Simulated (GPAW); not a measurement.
A run of GPAW 26.7.0 is set up as follows.

The input run.py:

```python
from ase import Atoms
from ase.dft.bandgap import bandgap
from ase.io import write
from ase.units import GPa
from gpaw import GPAW, PW

atoms = Atoms(['In', 'Ga', 'N', 'N'],
              cell=[[3.3992882054, 0.0, 0.0],
                    [-1.6996441027, 2.9438699407, 0.0],
                    [0.0, 0.0, 5.551613]],
              scaled_positions=[[0.0, 0.0, 0.998402],
                                [0.6666666667, 0.3333333333, 0.495356],
                                [0.0, 0.0, 0.602224],
                                [0.6666666667, 0.3333333333, 0.145617]],
              pbc=True)

calc = GPAW(mode=PW(800),
            xc='MGGA_X_R2SCAN+MGGA_C_R2SCAN',
            kpts={'size': (7, 7, 4), 'gamma': True},
            occupations={'name': 'fermi-dirac', 'width': 0.05},
            nbands=25,
            convergence={'density': 1e-05, 'energy': 1e-05},
            maxiter=150,
            txt='gpaw.txt')
atoms.calc = calc
energy = atoms.get_potential_energy()
forces = atoms.get_forces()
stress = atoms.get_stress()
calc.write('gs.gpw')
write('result.traj', atoms)
print(f'Energy: {energy:.6f} eV')
print('Forces (eV/A):')
print(forces.round(4))
print('Stress (GPa):', (stress / GPa).round(3))
print('Fermi level:', round(calc.get_fermi_level(), 4), 'eV')
print(f'Gap: {bandgap(calc)[0]:.4f} eV, direct: {bandgap(calc, direct=True)[0]:.4f} eV')

path = atoms.cell.bandpath('GMKGALHA,LM,KH', npoints=100, eps=1e-4)
bs_calc = calc.fixed_density(kpts=path, symmetry='off', nbands=39,
                             convergence={'bands': 'CBM+6.0', 'eigenstates': 1e-6}, txt='bands.txt')
bs = bs_calc.band_structure()
bs.write('bs.json')
print(f'Gap on the path: {bandgap(bs_calc)[0]:.4f} eV')
```

Potentials or basis: GPAW PAW data sets (gpaw-data 1.2.1), pw.

Command:

```bash
$ OMP_NUM_THREADS=1 python run.py
```

(1) Predict the band gap along the path.

(2) What does it give for the largest force?

(3) Estimate the band gap on the k mesh.

(4) Estimate the pressure.

Answers

(1) 0.56 eV, direct.

(2) 0.411 eV/Å.

(3) 0.56 eV, direct.

(4) -4.1 GPa.

Caveat: the PAW data sets were made with another functional, which shifts forces and pressure a little; spin-orbit coupling is left out, which moves the levels of the heavy elements.

The r2SCAN band structure behind this (4 atoms in its input) took 5.9 min of wall time on one thread of Arm Neoverse V2. The host was shared with other jobs, which can slow a run.
